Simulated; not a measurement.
**Sn₄Pd at several levels of theory**

One geometry, relaxed with PBE, and single points on it; plane waves with PAW potentials, scalar-relativistic unless the row names spin-orbit coupling. No spin polarisation. Meshes are on the primitive cell of 10 atoms. Gaps are the least over mesh and band path; pressure is positive in compression. Smearing is Gaussian, 0.10 eV.

```cif
data_structure
_symmetry_space_group_name_H-M 'P 1'
_symmetry_Int_Tables_number 1
_cell_length_a 6.6882
_cell_length_b 6.6882
_cell_length_c 6.5204
_cell_angle_alpha 90.000
_cell_angle_beta 90.000
_cell_angle_gamma 121.305
_cell_volume 249.20
loop_
_atom_site_label
_atom_site_type_symbol
_atom_site_fract_x
_atom_site_fract_y
_atom_site_fract_z
_atom_site_occupancy
Sn1 Sn 0.95592 0.70542 0.82949 1
Sn2 Sn 0.04408 0.29458 0.82949 1
Sn3 Sn 0.70542 0.95592 0.17051 1
Sn4 Sn 0.29458 0.04408 0.17051 1
Sn5 Sn 0.54408 0.79458 0.67051 1
Sn6 Sn 0.45592 0.20542 0.67051 1
Sn7 Sn 0.79458 0.54408 0.32949 1
Sn8 Sn 0.20542 0.45592 0.32949 1
Pd1 Pd 0.50000 0.50000 0.00000 1
Pd2 Pd 0.00000 0.00000 0.50000 1
```

```csv
level,cutoff (eV),k mesh,gap (eV),pressure (GPa),rough cost with bands (core-min)
PBE,420,6×6×6,0,0.0,7
```

**Question.** What do r2SCAN, LDA give on the same cell?

**Answer.**
```tsv
level	cutoff (eV)	k mesh	gap (eV)	pressure (GPa)	rough cost with bands (core-min)
r2SCAN	500	6×6×6	0	-2.1	12
LDA	420	6×6×6	0	-5.4	7
```

Hardware for the timed runs behind this: 2 threads of Arm Neoverse V1. The hosts were shared, and the program was a development build.
